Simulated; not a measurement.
ZrS: enthalpy under pressure, worked through

Theory: DFT PBEsol, scalar-relativistic, plane waves, PAW. Run with 420 eV cutoff, 14×14×14 k-mesh, Gaussian smearing of 0.10 eV, no spin polarisation.

Reference structure (relaxed):

```
Zr S
1.0
     0.00000    2.58308    2.58308
     2.58308    0.00000    2.58308
     2.58308    2.58308    0.00000
Zr S
1 1
Direct
  0.00000 0.00000 0.00000
  0.50000 0.50000 0.50000
```

Cell and atoms were relaxed at each target pressure within the start's symmetry (Fm-3m), at zero temperature; other phases can be more stable under pressure. H = E + PV with P the target; E is the free energy at the smearing used, whose derivative the pressure is, per atom and counted from zero pressure. The mesh named is that at zero pressure; some other pressures ran on another.

| P (GPa) | V (Å³/atom) | E − E0 (meV) | H − H0 (meV) |
| --- | --- | --- | --- |
| 0 | 17.235 | 0.0 | 0.0 |
| 3 | 16.904 | 3.0 | 319.5 |
| 8 | 16.418 | 19.5 | 839.3 |
| 15 | 15.844 | 60.3 | 1543.7 |
| 30 | 14.883 | 193.0 | 2979.8 |
| 60 | 13.554 | 553.0 | 5629.1 |

Problem. Thermodynamics gives dH/dP = V along a relaxed path. Integrate V over P by the trapezoid rule and compare with the computed enthalpies.

Solution. With 1 eV/Å³ = 160.22 GPa, each step adds the mean volume times ΔP / 160.22:
```
P (GPa)  ∫V dP (meV) H − H0 (meV) difference (meV)
      3        319.6         319.5               0.1
      8        839.6         839.3               0.3
     15       1544.3        1543.7               0.7
     30       2982.7        2979.8               3.0
     60       5645.1        5629.1              16.0
```

V(P) curves upward, so the trapezoid rule runs high; integrating a smooth curve through the same points puts that excess at about 11.7 meV at 60 GPa, against the 16.0 meV found. What is left comes from the shape of V(P) between points this far apart, and from the mesh, the smearing and the stress tolerance.

Problem. At 60 GPa, how much of the enthalpy change is stored energy and how much is the PV term?

Solution. E rises by 553 meV/atom and PV is 60 × 13.554 / 160.22 = 5076 meV/atom, so PV makes 90 % of ΔH. So between rival structures at high pressure a small difference in volume can outweigh the difference in energy: 1 % of this volume is worth 50.8 meV/atom at this pressure.

Problem. What bulk modulus do the lowest pressures give?

Solution. From the pressures that the runs reached, -3.01 GPa (17.604 Å³) and 2.99 GPa (16.904 Å³), B = −ΔP/Δln V = 6.00 / 0.0406 = 148 GPa, a mean over that range.

Cost: 7 of the runs behind this (inputs of 2 atoms) needed 8.6 to 41 s of wall time each (median 29 s), on one thread of Intel Xeon 6975P-C (Granite Rapids) or Intel Xeon at 2.5 GHz (Skylake/Cascade Lake). Among them: PBEsol cell relaxation, 8.6 s. Launch command: `dft run input.yaml --threads 1 --pin off --max-ram 2560MiB --backend cpu --events-out ev --progress --plain --runs-dir out`. The hosts were shared, and the program was a development build.
